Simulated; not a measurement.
# NbRh under pressure: fit and missing row

NbRh, P4/mmm, a = 2.827 Å, c = 3.834 Å. The structure is a COD entry; whether it is the stable form wasn't checked. The program: PBEsol, PAW, 420 eV, Γ-centred 14×14×12 mesh on 2 atoms, Gaussian smearing 0.10 eV; no spin polarisation. Cell and atoms are relaxed at each pressure, and no other structure is tried, so the rows at high pressure may lie past a change of phase.

| V (Å³/atom) | P (GPa) |
| --- | --- |
| ? | 89.98 |
| 13.193 | 50.03 |
| 14.066 | 25.01 |
| 14.652 | 11.99 |
| 15.081 | 4.02 |
| 15.264 | 0.98 |
| 15.326 | -0.01 |
| 15.391 | -1.02 |

Q: Take V0 = 15.326 Å³/atom, count pressures from its P0 = -0.01 GPa, fit the third-order Birch–Murnaghan form to the other rows, and predict the missing volume.

A: With the Eulerian strain f = ½[(V0/V)^(2/3) − 1] and y = (P − P0)/[3f(1 + 2f)^(5/2)], the form is the line y = B0 + 1.5 B0 (B0′ − 4) f. Rows (f, y): 0.05254, 247.3; 0.02943, 245.6; 0.01522, 243.8; 0.00540, 242.2; 0.00135, 242.8; -0.00141, 240.5. Means f = 0.01709, y = 243.70; Σ(Δf)² = 0.002139, ΣΔfΔy = 0.2418; the slope is their ratio. y = 241.8 + 113.0 f GPa, so B0 = 241.8 GPa and B0′ = 4 + 2 × (113.0)/(3 × 241.8) = 4.31. P = 89.98 GPa is met at f = 0.08181 (y = 251.04), so V = V0 (1 + 2f)^(−3/2) = 12.210 Å³/atom. The run gave 12.201 Å³/atom, so the fit is 0.009 Å³/atom too high, a small miss on the scale of the series. The form still works here, 78 % of the fitted range beyond its end.

The mesh isn't the same in all rows (14×14×12, 16×16×12).

Cost: 8 of the runs behind this (inputs of 2 atoms) needed 30 to 46 s of wall time each (median 36 s), on one thread of Arm Neoverse V1 (where recorded). Among them: PBEsol cell relaxation, 46 s. Launch command of the longest: `dft run input.yaml --threads 1 --pin off --max-ram 3072MiB --backend cpu --events-out ev --progress --plain --runs-dir out`. Some hosts were shared, and the program was a development build.
